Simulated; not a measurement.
PbBrF at several levels of theory

One geometry, relaxed with PBE+D3(BJ), and single points on it; plane waves with PAW potentials, scalar-relativistic unless the row names spin-orbit coupling. No spin polarisation. Meshes are on the primitive cell of 6 atoms. Gaps are the least over mesh and band path; pressure is positive in compression. Smearing is Gaussian, 0.02 eV. Rows that don't name D3 lack it, which shows in their pressure.

Space group P4/nmm:1 (No. 129). a = 4.188 Å, b = 4.188 Å, c = 7.619 Å, α = 90.00°, β = 90.00°, γ = 90.00°
| atom | site | symmetry | x | y | z |
| --- | --- | --- | --- | --- | --- |
| Pb | 2c | 4mm | 0.0000 | 0.5000 | 0.1947 |
| Br | 2c | 4mm | 0.0000 | 0.5000 | 0.6464 |
| F | 2a | -4m2 | 0.5000 | 0.5000 | 0.0000 |

```json
{"level": "PBE+D3(BJ)", "cutoff (eV)": "420", "k mesh": "6×6×4", "gap (eV)": "2.63", "pressure (GPa)": "0.0", "rough cost with bands (core-min)": "1.1"}
{"level": "r2SCAN", "cutoff (eV)": "500", "k mesh": "6×6×4", "gap (eV)": "3.04", "pressure (GPa)": "-0.1", "rough cost with bands (core-min)": "1.6"}
{"level": "PBE+D3(BJ) with spin-orbit coupling", "cutoff (eV)": "420", "k mesh": "6×6×4", "gap (eV)": "2.30", "pressure (GPa)": "-0.1", "rough cost with bands (core-min)": "3"}
{"level": "LDA", "cutoff (eV)": "420", "k mesh": "6×6×4", "gap (eV)": "2.41", "pressure (GPa)": "-4.1", "rough cost with bands (core-min)": "1.1"}
```

Spin-orbit coupling is left out except in a row that names it, which matters for the bands of heavy elements.

Hardware used for the timed runs behind this: one thread of Arm Neoverse V2. The hosts were shared, and the program was a development build.
